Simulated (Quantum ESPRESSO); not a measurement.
# ZrS3 (P2_1/m) in Quantum ESPRESSO: reference runs

Aim: a first look at ZrS3 with PBE, on the cell as given.

Program: Quantum ESPRESSO 7.5. These are calculated values, not measurements. Logs are shortened: lines on timing, memory, paths and dates and some standing lists are left out, and cuts for length are marked.

## (1) The structure

The structure is monoclinic, space group P2_1/m (No. 11). Conventional cell: a = 5.178 Å, b = 3.652 Å, c = 9.198 Å, α = 90.00°, β = 97.42°, γ = 90.00°. Zr (site symmetry m) is surrounded by 8 S at 2.61 to 2.74 Å. S (site symmetry m) is surrounded by 1 S at 2.06 Å. Around S (site symmetry m) lie 4 Zr at 2.61 to 2.74 Å. S (site symmetry m) is surrounded by 1 S at 2.06 Å.

The cell comes from a database or a generator and needn't be the stable form of this composition.

## (2) Single point, PBE

Contents of pw.in:

```
&CONTROL
  calculation = 'scf'
  prefix = 'pwscf'
  outdir = './tmp'
  pseudo_dir = './pseudo'
  tprnfor = .true.
  tstress = .true.
  disk_io = 'nowf'
/
&SYSTEM
  ibrav = 0
  nat = 8
  ntyp = 2
  ecutwfc = 55
  ecutrho = 440
  nbnd = 40
  occupations = 'smearing'
  smearing = 'fd'
  degauss = 0.00367493
/
&ELECTRONS
  conv_thr = 1.6d-09
  electron_maxstep = 120
  mixing_beta = 0.5
/
ATOMIC_SPECIES
Zr    91.2240 Zr_pbe_v1.uspp.F.UPF
S     32.0600 s_pbe_v1.4.uspp.F.UPF
CELL_PARAMETERS angstrom
   5.1784842734    0.0000000000    0.0000000000
   0.0000000000    3.6516246600    0.0000000000
  -1.1882176588    0.0000000000    9.1208161970
ATOMIC_POSITIONS crystal
Zr     0.7152415500    0.2500000000    0.3482132700
Zr     0.2847584500    0.7500000000    0.6517867300
S      0.4766156600    0.7500000000    0.1761873800
S      0.5233843400    0.2500000000    0.8238126200
S      0.7621364200    0.7500000000    0.5527937500
S      0.2378635800    0.2500000000    0.4472062500
S      0.1257356200    0.2500000000    0.8240944100
S      0.8742643800    0.7500000000    0.1759055900
K_POINTS automatic
5 7 3 0 0 0
```

Potentials or basis: SSSP 1.3 efficiency PBE.

On the command line:

```
OMP_NUM_THREADS=1 mpirun -n 2 pw.x -nk 2 -in pw.in > pw.out
```

pw.out:

```text
This program is part of the open-source Quantum ESPRESSO suite
     for quantum simulation of materials; please cite
[... 13 lines left out ...]
     --------------------
     sticks:   dense  smooth     PW     G-vecs:    dense   smooth      PW
     Sum        2359    1187    333               181329    64147    9687

     Using Slab Decomposition

     bravais-lattice index     =            0
     lattice parameter (alat)  =       9.7859  a.u.
     unit-cell volume          =    1163.9092 (a.u.)^3
     number of atoms/cell      =            8
     number of atomic types    =            2
     number of electrons       =        60.00
     number of Kohn-Sham states=           40
     kinetic-energy cutoff     =      55.0000  Ry
     charge density cutoff     =     440.0000  Ry
     scf convergence threshold =      1.6E-09
     mixing beta               =       0.5000
     number of iterations used =            8  plain     mixing
     Exchange-correlation=  SLA  PW   PBX  PBC
                           (   1   4   3   4   0   0   0)

     celldm(1)=   9.785917  celldm(2)=   0.000000  celldm(3)=   0.000000
     celldm(4)=   0.000000  celldm(5)=   0.000000  celldm(6)=   0.000000

     crystal axes: (cart. coord. in units of alat)
               a(1) = (   1.000000   0.000000   0.000000 )
               a(2) = (   0.000000   0.705153   0.000000 )
               a(3) = (  -0.229453   0.000000   1.761291 )

     reciprocal axes: (cart. coord. in units 2 pi/alat)
               b(1) = (  1.000000 -0.000000  0.130275 )
               b(2) = (  0.000000  1.418132 -0.000000 )
               b(3) = (  0.000000  0.000000  0.567765 )

     PseudoPot. # 1 for Zr read from file:
     Zr_pbe_v1.uspp.F.UPF
     Pseudo is Ultrasoft + core correction, Zval = 12.0
     Generated by new atomic code, or converted to UPF format
     Using radial grid of  887 points,  6 beta functions with:
                l(1) =   0
                l(2) =   0
                l(3) =   1
                l(4) =   1
                l(5) =   2
                l(6) =   2
     Q(r) pseudized with  6 coefficients,  rinner =    1.200   1.200   1.200
                                                       1.200   1.200

     PseudoPot. # 2 for S  read from file:
     s_pbe_v1.4.uspp.F.UPF
     Pseudo is Ultrasoft + core correction, Zval =  6.0
     Generated by new atomic code, or converted to UPF format
     Using radial grid of  907 points,  6 beta functions with:
                l(1) =   0
                l(2) =   0
                l(3) =   1
                l(4) =   1
                l(5) =   2
                l(6) =   2
     Q(r) pseudized with  8 coefficients,  rinner =    1.300   1.300   1.300
                                                       1.300   1.300

     atomic species   valence    mass     pseudopotential
     Zr               12.00    91.22400     Zr( 1.00)
     S                 6.00    32.06000     S ( 1.00)

      4 Sym. Ops., with inversion, found ( 2 have fractional translation)

   Cartesian axes

     site n.     atom                  positions (alat units)
         1        Zr     tau(   1) = (   0.6353430   0.1762883   0.6133048  )
         2        Zr     tau(   2) = (   0.1352042   0.5288649   1.1479859  )
         3        S      tau(   3) = (   0.4361890   0.5288649   0.3103172  )
         4        S      tau(   4) = (   0.3343582   0.1762883   1.4509735  )
         5        S      tau(   5) = (   0.6352964   0.5288649   0.9736305  )
         6        S      tau(   6) = (   0.1352509   0.1762883   0.7876602  )
         7        S      tau(   7) = (  -0.0633551   0.1762883   1.4514698  )
         8        S      tau(   8) = (   0.8339024   0.5288649   0.3098209  )

     number of k points=    32  Fermi-Dirac smearing, width (Ry)=  0.0037
                       cart. coord. in units 2pi/alat
        k(    1) = (   0.0000000   0.0000000   0.0000000), wk =   0.0190476
        k(    2) = (   0.0000000   0.0000000   0.1892551), wk =   0.0380952
        k(    3) = (   0.0000000   0.2025902   0.0000000), wk =   0.0380952
        k(    4) = (   0.0000000   0.2025902   0.1892551), wk =   0.0761905
        k(    5) = (   0.0000000   0.4051805   0.0000000), wk =   0.0380952
        k(    6) = (   0.0000000   0.4051805   0.1892551), wk =   0.0761905
[... 24 lines left out ...]
        k(   31) = (   0.4000000   0.6077707   0.2413653), wk =   0.0761905
        k(   32) = (   0.4000000   0.6077707  -0.1371450), wk =   0.0761905

     Dense  grid:   181329 G-vectors     FFT dimensions: (  72,  48, 120)

     Smooth grid:    64147 G-vectors     FFT dimensions: (  48,  36,  90)

     Initial potential from superposition of free atoms

     starting charge      59.9955, renormalised to      60.0000

     negative rho (up, down):  1.232E-01 0.000E+00
     Starting wfcs are   50 randomized atomic wfcs

     Self-consistent Calculation

     iteration #  1     ecut=    55.00 Ry     beta= 0.50
     Davidson diagonalization with overlap
     ethr =  1.00E-02,  avg # of iterations =  2.3

     Threshold (ethr) on eigenvalues was too large:
     Diagonalizing with lowered threshold

     Davidson diagonalization with overlap
     ethr =  5.48E-04,  avg # of iterations =  1.9

     negative rho (up, down):  1.251E-01 0.000E+00

     total energy              =    -343.53282160 Ry
     estimated scf accuracy    <       0.34410161 Ry

     iteration #  2     ecut=    55.00 Ry     beta= 0.50
     Davidson diagonalization with overlap
     ethr =  5.74E-04,  avg # of iterations =  2.3

     negative rho (up, down):  1.261E-01 0.000E+00

     total energy              =    -343.58951455 Ry
     estimated scf accuracy    <       0.10586503 Ry

     iteration #  3     ecut=    55.00 Ry     beta= 0.50
     Davidson diagonalization with overlap
     ethr =  1.76E-04,  avg # of iterations =  2.1

     negative rho (up, down):  1.267E-01 0.000E+00

     total energy              =    -343.60834665 Ry
     estimated scf accuracy    <       0.03951118 Ry

     iteration #  4     ecut=    55.00 Ry     beta= 0.50
     Davidson diagonalization with overlap
     ethr =  6.59E-05,  avg # of iterations =  3.2

     negative rho (up, down):  1.273E-01 0.000E+00

     total energy              =    -343.61554296 Ry
     estimated scf accuracy    <       0.01341908 Ry

     iteration #  5     ecut=    55.00 Ry     beta= 0.50
     Davidson diagonalization with overlap
     ethr =  2.24E-05,  avg # of iterations =  3.4

     negative rho (up, down):  1.276E-01 0.000E+00

     total energy              =    -343.61736779 Ry
     estimated scf accuracy    <       0.00051189 Ry

     iteration #  6     ecut=    55.00 Ry     beta= 0.50
     Davidson diagonalization with overlap
     ethr =  8.53E-07,  avg # of iterations =  7.2
[... 33 lines left out ...]
     iteration # 10     ecut=    55.00 Ry     beta= 0.50
     Davidson diagonalization with overlap
     ethr =  6.33E-10,  avg # of iterations =  4.6

     negative rho (up, down):  1.275E-01 0.000E+00

     total energy              =    -343.61750345 Ry
     estimated scf accuracy    <       0.00000021 Ry

     iteration # 11     ecut=    55.00 Ry     beta= 0.50
     Davidson diagonalization with overlap
     ethr =  3.53E-10,  avg # of iterations =  2.0

     negative rho (up, down):  1.275E-01 0.000E+00

     total energy              =    -343.61750348 Ry
     estimated scf accuracy    <          8.5E-09 Ry

     iteration # 12     ecut=    55.00 Ry     beta= 0.50
     Davidson diagonalization with overlap
     ethr =  1.41E-11,  avg # of iterations =  4.7

     negative rho (up, down):  1.275E-01 0.000E+00

     total energy              =    -343.61750349 Ry
     estimated scf accuracy    <          8.8E-09 Ry

     iteration # 13     ecut=    55.00 Ry     beta= 0.50
     Davidson diagonalization with overlap
     ethr =  1.41E-11,  avg # of iterations =  2.0

     negative rho (up, down):  1.275E-01 0.000E+00

     End of self-consistent calculation

          k = 0.0000 0.0000 0.0000 (  8003 PWs)   bands (ev):

   -41.6170 -41.6140 -19.7811 -19.7405 -19.6286 -19.6183 -19.5579 -19.5305
    -7.9204  -7.6935  -5.2756  -4.1814  -2.9489  -2.9255   1.4555   1.7354
     2.5512   2.7922   2.8597   3.5267   3.6709   4.7606   5.1293   6.0468
     6.5712   6.5763   6.6263   6.6979   6.8951   6.9995   8.2429   8.6272
    10.3902  10.4752  10.7781  11.0354  11.1513  11.2205  11.2607  11.8580

          k = 0.0000 0.0000 0.1893 (  8021 PWs)   bands (ev):

   -41.6170 -41.6140 -19.7810 -19.7406 -19.6286 -19.6183 -19.5579 -19.5305
    -7.8743  -7.7468  -5.2636  -4.1814  -2.9514  -2.9230   1.5458   1.7477
     2.0102   2.8562   3.3402   3.5455   3.6429   4.8755   5.1603   5.7784
     6.4789   6.5793   6.6884   6.7307   6.8590   6.9789   8.1764   8.7093
    10.3761  10.4899  10.7104  11.0389  11.1317  11.1524  11.2523  12.0891

          k = 0.0000 0.2026 0.0000 (  7997 PWs)   bands (ev):

   -41.6148 -41.6121 -19.7701 -19.7367 -19.6662 -19.6605 -19.5524 -19.5277
    -7.8429  -7.6509  -5.2181  -4.1800  -2.9126  -2.8918   1.5666   1.7016
     2.7032   2.7714   2.9733   3.3856   3.6559   4.6436   4.6966   5.9970
     6.1430   6.1903   6.3355   6.5665   6.6398   6.7186   8.7694   9.1122
    10.4549  10.7104  10.7636  10.8301  10.8420  11.1340  11.5031  11.7122

          k = 0.0000 0.2026 0.1893 (  8012 PWs)   bands (ev):

   -41.6148 -41.6121 -19.7700 -19.7368 -19.6662 -19.6605 -19.5524 -19.5277
    -7.8085  -7.6898  -5.2111  -4.1800  -2.9153  -2.8891   1.6456   1.7136
     2.2083   2.9721   3.2603   3.3624   3.6199   4.6688   4.7677   5.8904
     6.0737   6.1845   6.3650   6.5290   6.6793   6.7219   8.6701   9.2506
    10.4253  10.7469  10.7933  10.8444  10.8798  11.1318  11.3989  11.7114

          k = 0.0000 0.4052 0.0000 (  8020 PWs)   bands (ev):

   -41.6099 -41.6080 -19.7696 -19.7543 -19.7437 -19.7086 -19.5393 -19.5222
    -7.6771  -7.5652  -5.0253  -4.2161  -2.8288  -2.8150   1.7232   1.8146
     2.6165   2.7234   3.2826   3.3210   3.4841   4.2709   4.3901   5.4507
     5.4911   5.7034   5.8529   5.8809   6.3809   6.4819   9.5765   9.7917
    10.6105  10.6295  10.7229  10.8093  11.2994  11.4336  11.8653  11.9929

          k = 0.0000 0.4052 0.1893 (  8037 PWs)   bands (ev):

   -41.6099 -41.6080 -19.7696 -19.7543 -19.7436 -19.7086 -19.5393 -19.5222
    -7.6685  -7.5743  -5.0250  -4.2162  -2.8314  -2.8124   1.6693   1.9263
     2.6224   2.7542   3.0910   3.3220   3.5216   4.2237   4.4245   5.4151
     5.5293   5.7917   5.8643   5.8960   6.4052   6.4656   9.5284   9.7975
    10.5689  10.6561  10.7737  10.8681  11.3396  11.4435  11.6470  11.9783
[... 179 lines left out ...]
   -41.6092 -41.6086 -19.7633 -19.7581 -19.7340 -19.7228 -19.5384 -19.5331
    -7.5264  -7.4473  -4.6866  -4.4295  -3.4936  -3.4177   2.5304   2.8103
     3.0486   3.3066   3.4708   3.6341   3.7044   3.8619   4.5090   4.6551
     5.2698   5.4299   5.9022   6.1010   6.2499   6.3473   9.1114   9.2843
     9.8216   9.8759  10.1002  10.4899  10.7815  11.1223  11.5955  11.6949

          k = 0.4000 0.6078 0.0521 (  8021 PWs)   bands (ev):

   -41.6053 -41.6051 -19.8307 -19.8294 -19.7154 -19.7119 -19.5299 -19.5280
    -7.4200  -7.3923  -4.4670  -4.3590  -3.4197  -3.3935   2.2117   2.3432
     3.0779   3.2094   3.6288   3.7298   3.7685   3.9124   4.2458   4.3762
     5.1433   5.3272   5.5321   5.7159   6.1750   6.2398   9.2297   9.2959
    10.0759  10.2861  10.4053  10.4521  11.0823  11.3376  11.6547  11.7857

          k = 0.4000 0.6078 0.2414 (  8013 PWs)   bands (ev):

   -41.6053 -41.6051 -19.8307 -19.8294 -19.7154 -19.7119 -19.5299 -19.5280
    -7.4208  -7.3915  -4.4664  -4.3589  -3.4207  -3.3925   2.1677   2.2677
     3.2114   3.3949   3.5948   3.7109   3.7495   3.9145   4.1587   4.3158
     5.1612   5.3118   5.5668   5.7716   6.1121   6.1848   9.2603   9.2793
    10.0724  10.2638  10.3954  10.4750  11.1814  11.3875  11.6713  11.8206

          k = 0.4000 0.6078-0.1371 (  8012 PWs)   bands (ev):

   -41.6053 -41.6051 -19.8307 -19.8294 -19.7155 -19.7119 -19.5299 -19.5280
    -7.4200  -7.3924  -4.4667  -4.3586  -3.4173  -3.3958   2.1603   2.2902
     3.1780   3.2850   3.6522   3.7575   3.8253   3.9416   4.1643   4.2235
     5.2195   5.3296   5.5233   5.7168   6.1326   6.1857   9.2335   9.3153
    10.1240  10.3144  10.4382  10.4528  11.0423  11.2910  11.7516  11.8223

     the Fermi energy is     7.6217 ev

!    total energy              =    -343.61750349 Ry
     estimated scf accuracy    <          1.1E-09 Ry
     smearing contrib. (-TS)   =      -0.00000007 Ry
     internal energy E=F+TS    =    -343.61750342 Ry

     The total energy is F=E-TS. E is the sum of the following terms:
     one-electron contribution =    -119.93575435 Ry
     hartree contribution      =      82.98531219 Ry
     xc contribution           =     -86.35332983 Ry
     ewald contribution        =    -220.31373144 Ry

     convergence has been achieved in  13 iterations

     negative rho (up, down):  1.275E-01 0.000E+00

     Forces acting on atoms (cartesian axes, Ry/au):

     atom    1 type  1   force =     0.00009729    0.00000000    0.00214249
     atom    2 type  1   force =    -0.00009729    0.00000000   -0.00214249
     atom    3 type  2   force =    -0.01399674   -0.00000000    0.00121669
     atom    4 type  2   force =     0.01399674   -0.00000000   -0.00121669
     atom    5 type  2   force =    -0.00001357    0.00000000    0.00236086
     atom    6 type  2   force =     0.00001357    0.00000000   -0.00236086
     atom    7 type  2   force =    -0.01408106    0.00000000   -0.00073507
     atom    8 type  2   force =     0.01408106    0.00000000    0.00073507

     Total force =     0.028509     Total SCF correction =     0.000092

     Computing stress (Cartesian axis) and pressure

     negative rho (up, down):  1.275E-01 0.000E+00
          total   stress  (Ry/bohr**3)                   (kbar)     P=        9.01
   0.00010923   0.00000000   0.00000222           16.07        0.00        0.33
   0.00000000   0.00002210   0.00000000            0.00        3.25        0.00
   0.00000222   0.00000000   0.00005246            0.33        0.00        7.72

=------------------------------------------------------------------------------=
   JOB DONE.
=------------------------------------------------------------------------------=
```

Wall time 2.1 min (2 MPI ranks of Intel Xeon 6975P-C (Granite Rapids), shared host); peak memory 0.98 GiB.

What came out:

```
Free energy            : -4675.1543 eV
Pressure               : 0.9 GPa
Largest force          : 0.363 eV/Å
Band gap on the k mesh : 1.16 eV, indirect (least direct gap 1.20 eV)
```

Forces in eV/Å, atoms in the order of the input:
```
Zr   0.003  0.000  0.055
Zr  -0.003  0.000 -0.055
S   -0.360  0.000  0.031
S    0.360  0.000 -0.031
S    0.000  0.000  0.061
S    0.000  0.000 -0.061
S   -0.362  0.000 -0.019
S    0.362  0.000  0.019
```

Stress tensor (GPa, compression positive):
```
1.61 0.00 0.03
0.00 0.33 0.00
0.03 0.00 0.77
```

Caveat: an odd mesh through Γ misses points on the zone boundary, where band edges often lie; this functional lacks dispersion, which binds the layers, so the pressure and a relaxed spacing across them are unreliable.
